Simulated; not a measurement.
# SrC$_{2}$ under strain

These are results of an electronic-structure code, DFT PBEsol, scalar-relativistic, plane waves, PAW, not measurements. Run with 420 eV cutoff, 4×6×4 k-mesh, Gaussian smearing of 0.02 eV, no spin polarisation.

Reference structure (relaxed):

```
CELL_PARAMETERS angstrom
6.95508 0.00000 0.00000
0.00000 4.36774 0.00000
-2.32836 0.00000 7.36793
ATOMIC_POSITIONS crystal
Sr 0.00000 0.17473 0.25000
Sr 0.00000 0.82527 0.75000
Sr 0.50000 0.67473 0.25000
Sr 0.50000 0.32527 0.75000
C 0.77673 0.64643 0.05901
C 0.22327 0.64643 0.44099
C 0.22327 0.35357 0.94099
C 0.77673 0.35357 0.55901
C 0.27673 0.14643 0.05901
C 0.72327 0.14643 0.44099
C 0.72327 0.85357 0.94099
C 0.27673 0.85357 0.55901
```

Deformation: biaxial strain in the a-b plane, with the length and tilt of c and the atoms relaxed, all within the symmetry that the strain leaves. Energies are extrapolated to zero smearing. Gaps are Kohn–Sham gaps over the whole zone.

| strain (%) | ΔE (meV/atom) | a (Å) | b (Å) | c (Å) | gap (eV) |
| --- | --- | --- | --- | --- | --- |
| -6.0 | 30.7 | 6.538 | 4.106 | 8.090 | 2.26 |
| -4.0 | 12.7 | 6.677 | 4.193 | 7.969 | 2.16 |
| -2.0 | 3.0 | 6.816 | 4.280 | 7.849 | 2.07 |
| +0.0 | 0.0 | 6.955 | 4.368 | 7.727 | 2.02 |
| +2.0 | 2.5 | 7.094 | 4.455 | 7.613 | 2.06 |
| +4.0 | 9.2 | 7.233 | 4.542 | 7.480 | 2.20 |

Question: What stiffness (1/V) d²E/dε² at zero strain does a cubic fit over all points give?

Answer: A cubic fit gives (1/V) d²E/dε² = 118 GPa at zero strain (twice the biaxial modulus).

Question: How does the free axis c answer a small strain?

Answer: Between the innermost points its strain is -0.76 times the applied one.

Question: How fast does the gap move with strain on either side?

Answer: -26 meV per percent on the compressed side and 24 meV per percent on the stretched side.

1 further run of this set didn't finish or converge.

Time and hardware: 12 of the runs behind this (inputs of 12 atoms) took 21 s to 6.4 min of wall time each (median 2.8 min), on one thread of Arm Neoverse V1 or Intel Xeon Platinum 8259CL (Skylake/Cascade Lake). For example: PBEsol single point, 21 s; PBEsol cell relaxation (5 runs), 4.5 to 6.4 min each. Launch command: `dft run input.yaml --threads 1 --pin off --max-ram 2560MiB --backend cpu --events-out ev --progress --plain --runs-dir out`. The times give a sense of scale, and aren't a controlled comparison. The hosts were shared with other jobs. The program was a development build.
